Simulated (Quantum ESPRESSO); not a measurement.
Crystal: ScF3.

```xyz
4
Lattice="4.0125 0.0000 0.0000 0.0000 4.0125 0.0000 0.0000 0.0000 4.0125" Properties=species:S:1:pos:R:3 pbc="T T T"
Sc    0.0000    0.0000    0.0000
F     0.0000    0.0000    2.0062
F     0.0000    2.0062    0.0000
F     2.0062    0.0000    0.0000
```

Base run:

* Program: Quantum ESPRESSO 7.5
* Functional: PBE
* Potentials or basis: SG15 PBE 1.2
* Cutoff: 952 eV
* Density cutoff: 3810 eV
* k mesh: 4 × 4 × 4
* Occupations: fermi-dirac, width 0.05 eV
* Spin: no spin polarisation

Its results: band gap on the k mesh 6.39 eV, indirect (least direct gap 6.93 eV).

Q: The run is repeated on the same cell with these changes: k mesh from 4 × 4 × 4 to 2 × 2 × 2. What comes out?

A: Band gap on the k mesh 6.27 eV, indirect (least direct gap 6.80 eV).

Caveats: some runs use coarse meshes.

A k mesh can miss the band edges.

Timing: of two timed runs behind this (PBE single point; inputs of 4 atoms), the shorter needed 4.5 s of wall time and the longer 10 s, on 2 MPI ranks of Arm Neoverse V2. The hosts were shared with other jobs.
